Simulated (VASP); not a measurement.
# Ti2O (P-3m1) in VASP: further runs

One crystal, Ti2O, is run at these levels: PBE; tasks: single point.

All numbers are computed with VASP 6.6.1; they aren't measurements. Logs are shortened: lines on timing, memory, paths and dates and some standing lists are left out, and cuts for length are marked.

### 1 The crystal as given

It takes space group P-3m1 (No. 164, trigonal). The conventional cell has a = 2.919 Å, b = 2.919 Å, c = 4.713 Å, α = 90.00°, β = 90.00°, γ = 120.00°. Ti (site symmetry 3m) is surrounded by 3 O at 2.14 Å. O (site symmetry -3m) has 6 Ti at 2.14 Å as nearest neighbours.

### 2 Single point, PBE

Contents of INCAR:

```
ADDGRID = F ; ALGO = Normal
EDIFF = 1E-6 ; ENCUT = 800
GGA = PE ; ISIF = 2
ISMEAR = 0 ; LASPH = T
LCHARG = F ; LREAL = F
LWAVE = F ; NELM = 100
PREC = Low ; SIGMA = 0.05
```

Contents of KPOINTS:

```
k-points
0
Gamma
  4 4 2
```

Contents of POSCAR:

```
Ti2O
1.0
    2.9194000000      0.0000000000      0.0000000000
   -1.4597000000      2.5282745638      0.0000000000
    0.0000000000      0.0000000000      4.7130000000
Ti O
2 1
Direct
    0.3333333333      0.6666666667      0.7212600000
    0.6666666667      0.3333333333      0.2787400000
    0.0000000000      0.0000000000      0.0000000000
```

Potentials or basis: VASP PAW PBE potentials, release 64 (Ti_sv, O_h).

The run is started by

```console
cat potpaw_PBE.64/Ti_sv/POTCAR potpaw_PBE.64/O_h/POTCAR > POTCAR
mpirun -np 1 vasp_std > vasp.out
```

OUTCAR:

```text
EDIFF = 1E-6
   ENCUT = 800
   GGA = PE
   ISIF = 2
   ISMEAR = 0
   LASPH = T
   LREAL = F
   NELM = 100
   PREC = Low

 Found      8 irreducible k-points:

 Following reciprocal coordinates:
            Coordinates               Weight
  0.000000  0.000000  0.000000      1.000000
  0.250000  0.000000  0.000000      6.000000
  0.500000  0.000000  0.000000      3.000000
  0.250000  0.250000  0.000000      6.000000
  0.000000  0.000000  0.500000      1.000000
  0.250000  0.000000  0.500000      6.000000
   k-points           NKPTS =      8   k-points in BZ     NKDIM =      8   number of bands    NBANDS=     19
   number of dos      NEDOS =    301   number of ions     NIONS =      3
   total plane-waves  NPLWV =  14400
   dimension x,y,z NGX =    20 NGY =   20 NGZ =   36
   dimension x,y,z NGXF=    28 NGYF=   28 NGZF=   48
   ions per type =               2   1
   NGX,Y,Z   is equivalent  to a cutoff of  11.39, 11.39, 12.70 a.u.
   NGXF,Y,Z  is equivalent  to a cutoff of  15.94, 15.94, 16.93 a.u.
 SYSTEM =  unknown system
   PREC   = low       normal or accurate (medium, high low for compatibility)
   ISTART =      0    job   : 0-new  1-cont  2-samecut
   ICHARG =      2    charge: 1-file 2-atom 10-const
   ISPIN  =      1    spin polarized calculation?
   LNONCOLLINEAR =      F non collinear calculations
   LSORBIT =      F    spin-orbit coupling
   LASPH  =      T    aspherical Exc in radial PAW
   ENCUT  =  800.0 eV  58.80 Ry    7.67 a.u.   6.73  6.73 10.87*2*pi/ulx,y,z
   NELM   =    100;   NELMIN=  2; NELMDL= -5     # of ELM steps
   EDIFF  = 0.1E-05   stopping-criterion for ELM
[... 12 lines left out ...]
   EMIN   =  10.00;   EMAX   =-10.00  energy-range for DOS
   EFERMI =   0.00;   METHOD = LEGACY
   ISMEAR =     0;   SIGMA  =   0.05  broadening in eV -4-tet -1-fermi 0-gaus
   EFERMI_NEDOS =   21; number of points for ismear=-14 and -15
   IALGO  =     38    algorithm
[... 12 lines left out ...]
   LRPA    =     F    only Hartree local field effects (RPA)
 non-spin polarized calculation
 Gauss-broadening in eV      SIGMA  =   0.05
  energy-cutoff  :      800.00
  volume of cell :       34.79
 maximum number of plane-waves:      1822
   NGX = 13   NGY = 13   NGZ = 21

 number of electron      30.0000003 magnetization

 Free energy of the ion-electron system (eV)
  ---------------------------------------------------
  ext. energy  EPLUGINS =         0.00000000
  ---------------------------------------------------
  free energy    TOTEN  =       -25.96463270 eV

  energy without entropy =      -25.96155896  energy(sigma->0) =      -25.96309583

 E-fermi :  10.2560     XC(G=0): -12.5254

 val. band max:       10.2334459700   @ k =   0.5000   0.0000   0.5000
 cond. band min:      10.7335694564   @ k =   0.0000   0.0000   0.5000
 fundamental gap:      0.5001234863
 Fermi energy:        10.2559932825

 k-point     1 :       0.0000    0.0000    0.0000
  band No.  band energies     occupation
      1     -46.5389      2.00000
      2     -46.3586      2.00000
      3     -23.2501      2.00000
      4     -22.4955      2.00000
      5     -22.4955      2.00000
      6     -22.3706      2.00000
[... 11 lines left out ...]
     18      11.5713      0.00000
     19      11.5713      0.00000

 k-point     2 :       0.2500    0.0000    0.0000
  band No.  band energies     occupation
      1     -46.4749      2.00000
      2     -46.3408      2.00000
      3     -23.0827      2.00000
      4     -22.8098      2.00000
      5     -22.6482      2.00000
      6     -22.5867      2.00000
[... 11 lines left out ...]
     18      12.3179      0.00000
     19      12.4164      0.00000

 k-point     3 :       0.5000    0.0000    0.0000
  band No.  band energies     occupation
      1     -46.3957      2.00000
      2     -46.3375      2.00000
      3     -23.1109      2.00000
      4     -22.9889      2.00000
      5     -22.7177      2.00000
      6     -22.6690      2.00000
[... 11 lines left out ...]
     18      13.6103      0.00000
     19      13.7350      0.00000

 k-point     4 :       0.2500    0.2500    0.0000
  band No.  band energies     occupation
      1     -46.3964      2.00000
      2     -46.3368      2.00000
      3     -23.0011      2.00000
      4     -22.9026      2.00000
      5     -22.8724      2.00000
      6     -22.6325      2.00000
[... 11 lines left out ...]
     18      12.5888      0.00000
     19      12.8675      0.00000

 k-point     5 :       0.0000    0.0000    0.5000
  band No.  band energies     occupation
      1     -46.5060      2.00000
      2     -46.3925      2.00000
      3     -22.9506      2.00000
      4     -22.6925      2.00000
      5     -22.4816      2.00000
      6     -22.4816      2.00000
[... 11 lines left out ...]
     18      12.6028      0.00000
     19      12.6029      0.00000

 k-point     6 :       0.2500    0.0000    0.5000
  band No.  band energies     occupation
      1     -46.4506      2.00000
      2     -46.3655      2.00000
      3     -22.9605      2.00000
      4     -22.9255      2.00000
      5     -22.5790      2.00000
      6     -22.5521      2.00000
[... 11 lines left out ...]
     18      12.3081      0.00000
     19      12.3529      0.00000

 [... further k-points ...]
[... 5 lines left out ...]
  --------------------------------------------------------------------------------------
  -------------------------------------------------------------------------------------
  Total        1.6236155      1.6236155      3.5084675     -0.0000000      0.0000000      0.0000000
  in kB       74.7787996     74.7787996    161.5893589     -0.0000000      0.0000000      0.0000000
  external PRESSURE =     103.7156527 kB  Pullay stress =       0.0000000 kB

 VOLUME and BASIS-vectors are now :
 -----------------------------------------------------------------------------
  energy-cutoff  :      800.00
  volume of cell :       34.79
      direct lattice vectors                 reciprocal lattice vectors
     2.919400000  0.000000000  0.000000000     0.342536138  0.197763331  0.000000000
    -1.459700000  2.528274564  0.000000000     0.000000000  0.395526662  0.000000000
     0.000000000  0.000000000  4.713000000     0.000000000  0.000000000  0.212179079

 POSITION                                       TOTAL-FORCE (eV/Angst)
 -----------------------------------------------------------------------------------
     -0.00000      1.68552      3.39930        -0.000000      0.000000      1.142501
      1.45970      0.84276      1.31370         0.000000      0.000000     -1.142501
      0.00000      0.00000      0.00000         0.000000      0.000000      0.000000
 -----------------------------------------------------------------------------------
    total drift:                               -0.000000      0.000000     -0.000000

  FREE ENERGIE OF THE ION-ELECTRON SYSTEM (eV)
  ---------------------------------------------------
  free  energy   TOTEN  =       -25.9646327004 eV

  energy  without entropy=      -25.9615589582  energy(sigma->0) =      -25.96309583
```

It took 3.9 s on 1 thread of Intel Xeon 6975P-C (Granite Rapids), shared host; peak memory 0.12 GiB.

These settings aren't checked as converged: the numbers below hold their error.

What came out:

```yaml
Free_energy: -25.9646 eV
Largest_force: 1.143 eV/Å
Band_gap_on_the_k_mesh: none (metal or under the smearing width)
```

Caveat: the k mesh is coarse (spacing up to 0.67 Å⁻¹), so the values aren't converged; the cutoff is under 1.25 times the usual one of these potentials, so pressure, stress and relaxed cells hold a basis-set (Pulay) error; semilocal functionals often make such compounds metallic where correlation or magnetic order opens a gap, which also shifts bond lengths; forces of over 1 eV/Å show positions far from the minimum, so gaps and moduli don't describe the material at rest.

### 3 Single point, PBE

INCAR is that of step 2.

KPOINTS is that of step 2.

Contents of POSCAR:

```
Ti2O
1.0
    2.9194000000      0.0000000000      0.0000000000
   -1.4597000000      2.5282745638      0.0000000000
    0.0000000000      0.0000000000      4.7130000000
Ti O
2 1
Direct
    0.3122740000      0.6520910000      0.7058380000
    0.6844540000      0.3305170000      0.2873400000
   -0.0178690000     -0.0046390000      0.0063140000
```

Potentials or basis: VASP PAW PBE potentials, release 64 (Ti_sv, O_h).

The run is started by

```console
cat potpaw_PBE.64/Ti_sv/POTCAR potpaw_PBE.64/O_h/POTCAR > POTCAR
mpirun -np 1 vasp_std > vasp.out
```

Run time: 8 s. Hardware: 1 thread of Intel Xeon 6975P-C (Granite Rapids), shared host; peak memory 0.13 GiB.

These settings aren't checked as converged: the numbers below hold their error.

What came out:

```yaml
Free_energy: -25.7053 eV
Largest_force: 3.197 eV/Å
Band_gap_on_the_k_mesh: none (metal or under the smearing width)
```

Caveat: the k mesh is coarse (spacing up to 0.67 Å⁻¹), so the values aren't converged; the cutoff is under 1.25 times the usual one of these potentials, so pressure, stress and relaxed cells hold a basis-set (Pulay) error; semilocal functionals often make such compounds metallic where correlation or magnetic order opens a gap, which also shifts bond lengths.
